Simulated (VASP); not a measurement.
Crystal: FeI2.

```
Fe I
1.0
     4.04000    0.00000    0.00000
    -2.02000    3.49874    0.00000
     0.00000    0.00000   13.50000
Fe I
2 4
Direct
  0.00000 0.00000 0.00000
  0.00000 0.00000 0.50000
  0.33333 0.66667 0.12500
  0.66667 0.33333 0.37500
  0.33333 0.66667 0.62500
  0.66667 0.33333 0.87500
```

Base run:

| Item | Value |
| --- | --- |
| Program | VASP 6.6.1 |
| Functional | PBEsol |
| Potentials or basis | VASP PAW PBE potentials, release 64 (Fe, I) |
| Cutoff | 520 eV |
| k mesh | 6 × 6 × 2 |
| Occupations | gaussian, width 0.05 eV |
| Spin | collinear spin, antiferromagnetic start |
| Starting moments | [3.0, -3.0, 0.0, 0.0, 0.0, 0.0] μB |
| Hubbard terms | Fe d U = 4 eV |

Its results: band gap on the k mesh 1.81 eV; pressure -1.5 GPa; net moment 0.00 μB per cell; site moments Fe +3.65, -3.65; I +0.08, -0.08 μB; largest force 0.498 eV/Å.

The run is repeated on the same cell with these changes: spin from collinear spin, antiferromagnetic start to collinear spin, ferromagnetic start; moments at the start from [3.0, -3.0, 0.0, 0.0, 0.0, 0.0] to [3.0, 3.0, 0.0, 0.0, 0.0, 0.0]. What comes out?

Band gap on the k mesh 1.74 eV; pressure -1.5 GPa; net moment 8.00 μB per cell; site moments Fe +3.65; I +0.08 μB; largest force 0.501 eV/Å.

Caveats: the PAW data sets were made with another functional, which shifts forces and pressure a little; spin-orbit coupling is left out, which moves the levels of the heavy elements; the cell's inner coordinates are idealised or old, which leaves forces on the atoms; this functional lacks dispersion, which binds the layers, so the pressure and a relaxed spacing across them are unreliable.

A k mesh can miss the band edges.

Run times: of two timed runs behind this (PBEsol+U single point; inputs of 6 atoms), the shorter needed 3.1 min of wall time and the longer 3.4 min, on one MPI rank of Intel Xeon Platinum 8488C (Sapphire Rapids). Launch command: `mpirun -np 1 vasp_std > vasp.out`. The hosts were shared with other jobs, which can slow a run.
